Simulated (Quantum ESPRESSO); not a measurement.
# MoP (P-6m2) in Quantum ESPRESSO: further runs, part 4 of 4

Quantum ESPRESSO 7.5. Earlier steps stand in the parts before.

## 6. Band structure, PBE

The input, pw.in:

```
&CONTROL
  calculation = 'scf'
  prefix = 'pwscf'
  outdir = './tmp'
  pseudo_dir = './pseudo'
  tprnfor = .true.
  tstress = .true.
  disk_io = 'low'
/
&SYSTEM
  ibrav = 0
  celldm(1) = 8
  nat = 2
  ntyp = 2
  ecutwfc = 60
  ecutrho = 440
  nbnd = 16
  occupations = 'smearing'
  smearing = 'fd'
  degauss = 0.00367493
/
&ELECTRONS
  conv_thr = 4d-10
  electron_maxstep = 120
  mixing_beta = 0.5
/
ATOMIC_SPECIES
Mo    95.9500 Mo_ONCV_PBE-1.0.oncvpsp.upf
P     30.9738 P.pbe-n-rrkjus_psl.1.0.0.UPF
CELL_PARAMETERS alat
  0.7613234124586   0.0000000000000   0.0000000000000
 -0.3806617062293   0.6593254156857   0.0000000000000
  0.0000000000000   0.0000000000000   0.7537645079601
ATOMIC_POSITIONS crystal
Mo     0.0000000000    0.0000000000    0.0000000000
P      0.3333333333    0.6666666667    0.5000000000
K_POINTS automatic
10 10 8 0 0 0
```

The input, bands.in:

```
&CONTROL
  calculation = 'bands'
  prefix = 'pwscf'
  outdir = './tmp'
  pseudo_dir = './pseudo'
  disk_io = 'low'
  verbosity = 'high'
/
&SYSTEM
  ibrav = 0
  celldm(1) = 8
  nat = 2
  ntyp = 2
  ecutwfc = 60
  ecutrho = 440
  nbnd = 16
  occupations = 'smearing'
  smearing = 'fd'
  degauss = 0.00367493
/
&ELECTRONS
  conv_thr = 1d-08
  electron_maxstep = 120
  mixing_beta = 0.5
  diago_full_acc = .true.
  startingwfc = 'random'
/
ATOMIC_SPECIES
Mo    95.9500 Mo_ONCV_PBE-1.0.oncvpsp.upf
P     30.9738 P.pbe-n-rrkjus_psl.1.0.0.UPF
CELL_PARAMETERS alat
  0.7613234124586   0.0000000000000   0.0000000000000
 -0.3806617062293   0.6593254156857   0.0000000000000
  0.0000000000000   0.0000000000000   0.7537645079601
ATOMIC_POSITIONS crystal
Mo     0.0000000000    0.0000000000    0.0000000000
P      0.3333333333    0.6666666667    0.5000000000
K_POINTS crystal
60
 0.0000000000  0.0000000000  0.0000000000 1
 0.0833333333  0.0000000000  0.0000000000 1
 0.1666666667  0.0000000000  0.0000000000 1
 0.2500000000  0.0000000000  0.0000000000 1
 0.3333333333  0.0000000000  0.0000000000 1
 0.4166666667  0.0000000000  0.0000000000 1
 0.5000000000  0.0000000000  0.0000000000 1
 0.4444444444  0.1111111111  0.0000000000 1
 0.3888888889  0.2222222222  0.0000000000 1
 0.3333333333  0.3333333333  0.0000000000 1
 0.2916666667  0.2916666667  0.0000000000 1
 0.2500000000  0.2500000000  0.0000000000 1
 0.2083333333  0.2083333333  0.0000000000 1
 0.1666666667  0.1666666667  0.0000000000 1
 0.1250000000  0.1250000000  0.0000000000 1
 0.0833333333  0.0833333333  0.0000000000 1
 0.0416666667  0.0416666667  0.0000000000 1
 0.0000000000  0.0000000000  0.0000000000 1
 0.0000000000  0.0000000000  0.0833333333 1
 0.0000000000  0.0000000000  0.1666666667 1
 0.0000000000  0.0000000000  0.2500000000 1
 0.0000000000  0.0000000000  0.3333333333 1
 0.0000000000  0.0000000000  0.4166666667 1
 0.0000000000  0.0000000000  0.5000000000 1
 0.0714285714  0.0000000000  0.5000000000 1
 0.1428571429  0.0000000000  0.5000000000 1
 0.2142857143  0.0000000000  0.5000000000 1
 0.2857142857  0.0000000000  0.5000000000 1
 0.3571428571  0.0000000000  0.5000000000 1
 0.4285714286  0.0000000000  0.5000000000 1
 0.5000000000  0.0000000000  0.5000000000 1
 0.4583333333  0.0833333333  0.5000000000 1
 0.4166666667  0.1666666667  0.5000000000 1
 0.3750000000  0.2500000000  0.5000000000 1
 0.3333333333  0.3333333333  0.5000000000 1
 0.2962962963  0.2962962963  0.5000000000 1
 0.2592592593  0.2592592593  0.5000000000 1
 0.2222222222  0.2222222222  0.5000000000 1
 0.1851851852  0.1851851852  0.5000000000 1
 0.1481481481  0.1481481481  0.5000000000 1
 0.1111111111  0.1111111111  0.5000000000 1
 0.0740740741  0.0740740741  0.5000000000 1
 0.0370370370  0.0370370370  0.5000000000 1
 0.0000000000  0.0000000000  0.5000000000 1
 0.5000000000  0.0000000000  0.5000000000 1
 0.5000000000  0.0000000000  0.4285714286 1
 0.5000000000  0.0000000000  0.3571428571 1
 0.5000000000  0.0000000000  0.2857142857 1
 0.5000000000  0.0000000000  0.2142857143 1
 0.5000000000  0.0000000000  0.1428571429 1
 0.5000000000  0.0000000000  0.0714285714 1
 0.5000000000  0.0000000000  0.0000000000 1
 0.3333333333  0.3333333333  0.0000000000 1
 0.3333333333  0.3333333333  0.0714285714 1
 0.3333333333  0.3333333333  0.1428571429 1
 0.3333333333  0.3333333333  0.2142857143 1
 0.3333333333  0.3333333333  0.2857142857 1
 0.3333333333  0.3333333333  0.3571428571 1
 0.3333333333  0.3333333333  0.4285714286 1
 0.3333333333  0.3333333333  0.5000000000 1
```

Potentials or basis: SSSP 1.3 efficiency PBE.

The run is started by

```
$ OMP_NUM_THREADS=1 pw.x -in pw.in > pw.out
$ OMP_NUM_THREADS=1 pw.x -in bands.in > bands.out
```

pw.out:

```text
This program is part of the open-source Quantum ESPRESSO suite
     for quantum simulation of materials; please cite
[... 9 lines left out ...]
     --------------------
     sticks:   dense  smooth     PW     G-vecs:    dense   smooth      PW
     Sum        1135     613    187                30227    12101    2063

     Using Slab Decomposition

     bravais-lattice index     =            0
     lattice parameter (alat)  =       8.0000  a.u.
     unit-cell volume          =     193.7201 (a.u.)^3
     number of atoms/cell      =            2
     number of atomic types    =            2
     number of electrons       =        19.00
     number of Kohn-Sham states=           16
     kinetic-energy cutoff     =      60.0000  Ry
     charge density cutoff     =     440.0000  Ry
     scf convergence threshold =      4.0E-10
     mixing beta               =       0.5000
     number of iterations used =            8  plain     mixing
     Exchange-correlation= PBE
                           (   1   4   3   4   0   0   0)

     celldm(1)=   8.000000  celldm(2)=   0.000000  celldm(3)=   0.000000
     celldm(4)=   0.000000  celldm(5)=   0.000000  celldm(6)=   0.000000

     crystal axes: (cart. coord. in units of alat)
               a(1) = (   0.761323   0.000000   0.000000 )
               a(2) = (  -0.380662   0.659325   0.000000 )
               a(3) = (   0.000000   0.000000   0.753765 )

     reciprocal axes: (cart. coord. in units 2 pi/alat)
               b(1) = (  1.313502  0.758351 -0.000000 )
               b(2) = (  0.000000  1.516702  0.000000 )
               b(3) = (  0.000000 -0.000000  1.326674 )

     PseudoPot. # 1 for Mo read from file:
     Mo_ONCV_PBE-1.0.oncvpsp.upf
     Pseudo is Norm-conserving, Zval = 14.0
     Generated using ONCVPSP code by D. R. Hamann
     Using radial grid of 1526 points,  6 beta functions with:
                l(1) =   0
                l(2) =   0
                l(3) =   1
                l(4) =   1
                l(5) =   2
                l(6) =   2

     PseudoPot. # 2 for P  read from file:
     P.pbe-n-rrkjus_psl.1.0.0.UPF
     Pseudo is Ultrasoft + core correction, Zval =  5.0
     Generated using "atomic" code by A. Dal Corso  v.5.1
     Using radial grid of 1147 points,  6 beta functions with:
                l(1) =   0
                l(2) =   0
                l(3) =   1
                l(4) =   1
                l(5) =   2
                l(6) =   2
     Q(r) pseudized with 0 coefficients

     atomic species   valence    mass     pseudopotential
     Mo               14.00    95.95000     Mo( 1.00)
     P                 5.00    30.97380     P ( 1.00)

     12 Sym. Ops. (no inversion) found

   Cartesian axes

     site n.     atom                  positions (alat units)
         1        Mo     tau(   1) = (   0.0000000   0.0000000   0.0000000  )
         2        P      tau(   2) = (  -0.0000000   0.4395503   0.3768823  )

     number of k points=    70  Fermi-Dirac smearing, width (Ry)=  0.0037
                       cart. coord. in units 2pi/alat
        k(    1) = (   0.0000000   0.0000000   0.0000000), wk =   0.0025000
        k(    2) = (   0.0000000   0.0000000   0.1658343), wk =   0.0050000
        k(    3) = (   0.0000000   0.0000000   0.3316686), wk =   0.0050000
        k(    4) = (   0.0000000   0.0000000   0.4975029), wk =   0.0050000
        k(    5) = (   0.0000000   0.0000000  -0.6633371), wk =   0.0025000
        k(    6) = (   0.0000000   0.1516702   0.0000000), wk =   0.0150000
[... 62 lines left out ...]
        k(   69) = (   0.3940507   0.6825158   0.4975029), wk =   0.0300000
        k(   70) = (   0.3940507   0.6825158  -0.6633371), wk =   0.0150000

     Dense  grid:    30227 G-vectors     FFT dimensions: (  45,  45,  45)

     Smooth grid:    12101 G-vectors     FFT dimensions: (  32,  32,  30)

     Initial potential from superposition of free atoms

     starting charge      18.9989, renormalised to      19.0000
     Starting wfcs are   14 randomized atomic wfcs +    2 random wfcs

     Self-consistent Calculation

     iteration #  1     ecut=    60.00 Ry     beta= 0.50
     Davidson diagonalization with overlap
     ethr =  1.00E-02,  avg # of iterations =  4.2

     Threshold (ethr) on eigenvalues was too large:
     Diagonalizing with lowered threshold

     Davidson diagonalization with overlap
     ethr =  1.17E-04,  avg # of iterations =  3.6

     total energy              =    -151.28877522 Ry
     estimated scf accuracy    <       0.02356758 Ry

     iteration #  2     ecut=    60.00 Ry     beta= 0.50
     Davidson diagonalization with overlap
     ethr =  1.24E-04,  avg # of iterations =  1.6

     total energy              =    -151.29002145 Ry
     estimated scf accuracy    <       0.00571118 Ry

     iteration #  3     ecut=    60.00 Ry     beta= 0.50
     Davidson diagonalization with overlap
     ethr =  3.01E-05,  avg # of iterations =  1.8

     total energy              =    -151.29080950 Ry
     estimated scf accuracy    <       0.00171166 Ry
[... 26 lines left out ...]
     total energy              =    -151.29100513 Ry
     estimated scf accuracy    <          9.7E-09 Ry

     iteration #  8     ecut=    60.00 Ry     beta= 0.50
     Davidson diagonalization with overlap
     ethr =  5.13E-11,  avg # of iterations =  2.2

     total energy              =    -151.29100513 Ry
     estimated scf accuracy    <          5.7E-10 Ry

     iteration #  9     ecut=    60.00 Ry     beta= 0.50
     Davidson diagonalization with overlap
     ethr =  3.00E-12,  avg # of iterations =  2.8

     End of self-consistent calculation

          k = 0.0000 0.0000 0.0000 (  1533 PWs)   bands (ev):

   -43.8783 -18.0377 -17.8215 -17.8215   3.3972  13.1413  14.0245  14.0245
    16.6296  17.5938  17.5938  21.4716  21.4716  22.9280  26.2749  26.3065

          k = 0.0000 0.0000 0.1658 (  1515 PWs)   bands (ev):

   -43.8754 -18.0817 -17.8177 -17.8177   3.6489  12.8105  14.1415  14.1415
    16.5643  17.0214  17.0214  21.8465  21.8465  23.1397  26.1417  26.1417

          k = 0.0000 0.0000 0.3317 (  1539 PWs)   bands (ev):

   -43.8682 -18.1867 -17.8085 -17.8085   4.3466  11.6872  14.4309  14.4309
    16.1110  16.1110  17.0188  21.6025  21.6025  23.6864  27.1363  27.1363

          k = 0.0000 0.0000 0.4975 (  1515 PWs)   bands (ev):

   -43.8609 -18.2897 -17.7993 -17.7993   5.2834  10.2501  14.6286  14.6286
    15.6479  15.6479  18.0412  20.7200  20.7200  24.4717  27.5320  29.3729
[... 93 lines left out ...]
   -43.8391 -18.1312 -18.1071 -17.8788   5.9492  10.6902  12.6576  13.9439
    15.1939  17.9795  18.7272  20.9654  21.1356  23.8941  26.1701  28.9592

          k = 0.0000 0.6067 0.4975 (  1519 PWs)   bands (ev):

   -43.8323 -18.2237 -18.0917 -17.8686   6.1168  10.9179  12.4665  13.2498
    15.6780  18.2198  18.6514  21.0854  22.7101  22.9704  25.2377  27.4267

          k = 0.0000 0.6067-0.6633 (  1510 PWs)   bands (ev):

   -43.8295 -18.2619 -18.0850 -17.8644   6.1717  11.1136  12.2917  13.0088
    15.7913  18.3044  19.1801  20.5251  23.3058  23.6703  24.1307  26.3530

          k = 0.0000-0.7584 0.0000 (  1514 PWs)   bands (ev):

   -43.8456 -18.1629 -17.9912 -17.9007   6.0311  10.0721  13.3835  13.5896
    16.0605  16.8940  19.0466  19.6878  21.9903  23.4771  25.6989  29.0460

          k = 0.0000-0.7584 0.1658 (  1520 PWs)   bands (ev):

   -43.8428 -18.1559 -18.0304 -17.8964   6.0896  10.1411  12.8642  14.3932
    14.9793  17.9231  19.3807  19.4183  21.3017  24.1110  25.8651  28.5238

          k = 0.0000-0.7584 0.3317 (  1512 PWs)   bands (ev):

   -43.8361 -18.1391 -18.1240 -17.8862   6.1895  10.3553  12.6175  13.8587
    15.3522  18.5158  18.7433  20.7345  20.9304  23.7987  25.9338  28.6539

          k = 0.0000-0.7584 0.4975 (  1512 PWs)   bands (ev):

   -43.8293 -18.2166 -18.1219 -17.8759   6.2261  10.7861  12.3693  13.1366
    16.0679  18.6872  18.7037  20.9047  22.5751  22.9699  24.3591  27.2028

          k = 0.0000-0.7584-0.6633 (  1500 PWs)   bands (ev):

   -43.8264 -18.2544 -18.1148 -17.8716   6.2227  11.1861  12.0377  12.8886
    16.2873  18.7602  19.1604  20.8845  22.3847  23.5184  23.9866  25.6561

          k = 0.1314 0.2275 0.0000 (  1549 PWs)   bands (ev):

   -43.8696 -18.0253 -17.9126 -17.8453   3.9314  12.5883  13.9243  14.4502
    15.0266  17.3540  19.6279  19.8513  20.5349  24.5723  25.6305  27.7750

          k = 0.1314 0.2275 0.1658 (  1536 PWs)   bands (ev):

   -43.8667 -18.0682 -17.9078 -17.8414   4.1524  12.6565  13.5434  14.3548
    15.0925  16.7980  19.0400  20.5366  21.1821  24.7429  25.6890  27.2649

          k = 0.1314 0.2275 0.3317 (  1523 PWs)   bands (ev):

   -43.8596 -18.1702 -17.8964 -17.8318   4.7511  11.9106  13.3813  14.3266
    15.3167  16.1669  18.3811  20.9016  21.8531  25.4446  25.7287  27.2162
[... 173 lines left out ...]
   -43.8326 -18.1176 -18.0707 -17.9999   6.4373  11.1222  12.1381  12.4974
    15.6705  18.5052  19.2053  19.8470  22.3432  24.5446  26.1825  28.4289

          k = 0.3941 0.6825 0.4975 (  1520 PWs)   bands (ev):

   -43.8259 -18.2088 -18.0552 -17.9872   6.4572  10.7115  11.7930  13.3972
    15.8559  18.8505  20.1918  20.7130  21.9188  22.7328  24.3982  27.7164

          k = 0.3941 0.6825-0.6633 (  1520 PWs)   bands (ev):

   -43.8231 -18.2462 -18.0487 -17.9819   6.4611  10.5444  11.5908  14.0403
    15.9320  18.9301  20.5807  20.8624  21.8271  22.8903  22.9271  27.3411

     the Fermi energy is    17.3127 ev

!    total energy              =    -151.29100513 Ry
     estimated scf accuracy    <          8.5E-12 Ry
     smearing contrib. (-TS)   =      -0.00031363 Ry
     internal energy E=F+TS    =    -151.29069150 Ry

     The total energy is F=E-TS. E is the sum of the following terms:
     one-electron contribution =     -30.00656395 Ry
     hartree contribution      =      25.36709502 Ry
     xc contribution           =     -20.23357099 Ry
     ewald contribution        =    -126.41765158 Ry

     convergence has been achieved in   9 iterations

     Forces acting on atoms (cartesian axes, Ry/au):

     atom    1 type  1   force =     0.00000000    0.00000000    0.00000000
     atom    2 type  2   force =     0.00000000    0.00000000    0.00000000

     Total force =     0.000000     Total SCF correction =     0.000000

     Computing stress (Cartesian axis) and pressure

          total   stress  (Ry/bohr**3)                   (kbar)     P=       24.38
   0.00018190   0.00000000   0.00000000           26.76        0.00        0.00
   0.00000000   0.00018190   0.00000000            0.00       26.76        0.00
  -0.00000000  -0.00000000   0.00013347           -0.00       -0.00       19.63

=------------------------------------------------------------------------------=
   JOB DONE.
=------------------------------------------------------------------------------=
```

Run time: 41 s. Hardware: 1 thread of Arm Neoverse V1, shared host; peak memory 0.16 GiB.

Results:

```yaml
Free_energy: -2058.4190 eV
Pressure: 2.4 GPa
Band_gap_on_the_k_mesh: none (metal or under the smearing width)
```

Levels at the corners of the path, in eV from the Fermi level:
| point | band 5 | band 6 | band 7 | band 8 | band 9 | band 10 | band 11 | band 12 | band 13 | band 14 |
| --- | --- | --- | --- | --- | --- | --- | --- | --- | --- | --- |
| Γ | -13.92 | -4.17 | -3.29 | -3.29 | -0.68 | 0.28 | 0.28 | 4.16 | 4.16 | 5.62 |
| M | -11.28 | -7.24 | -3.93 | -3.72 | -1.25 | -0.42 | 1.73 | 2.38 | 4.68 | 6.16 |
| K | -10.85 | -6.55 | -5.24 | -3.74 | -1.51 | -0.06 | 0.70 | 0.82 | 6.84 | 8.84 |
| Γ | -13.92 | -4.17 | -3.29 | -3.29 | -0.68 | 0.28 | 0.28 | 4.16 | 4.16 | 5.62 |
| A | -11.47 | -7.82 | -2.71 | -2.71 | -1.66 | -1.66 | 1.34 | 2.97 | 2.97 | 7.95 |
| L | -11.09 | -6.13 | -5.27 | -4.42 | -1.03 | 1.45 | 1.85 | 3.57 | 5.07 | 6.21 |
| H | -10.82 | -6.88 | -5.69 | -3.24 | -1.29 | 1.56 | 3.30 | 4.23 | 4.30 | 4.97 |
| A | -11.47 | -7.82 | -2.71 | -2.71 | -1.66 | -1.66 | 1.34 | 2.97 | 2.97 | 7.95 |
| L | -11.09 | -6.13 | -5.27 | -4.42 | -1.03 | 1.45 | 1.85 | 3.57 | 5.07 | 6.21 |
| M | -11.28 | -7.24 | -3.93 | -3.72 | -1.25 | -0.42 | 1.73 | 2.38 | 4.68 | 6.16 |
| K | -10.85 | -6.55 | -5.24 | -3.74 | -1.51 | -0.06 | 0.70 | 0.82 | 6.84 | 8.84 |
| H | -10.82 | -6.88 | -5.69 | -3.24 | -1.29 | 1.56 | 3.30 | 4.23 | 4.30 | 4.97 |

## 7. Overview

```tsv
potentials or basis	cutoff (eV)	gap on the mesh (eV)	pressure (GPa)
PseudoDojo 0.5 SR PBE standard	1088	none	2.8
PseudoDojo 0.5 SR PBE stringent	1088	none	2.8
SG15 PBE 1.2	952	none	2.4
SPMS 1.0 PBE	952	none	2.8
SSSP 1.3 efficiency PBE	816	none	2.4
```

Alike in all rows: task band structure; level PBE; no spin polarisation; cell as given; k mesh 10 × 10 × 8; smearing fermi-dirac 0.05 eV.

Total energies depend on the potentials used, so only differences within one code and one set of settings carry meaning.
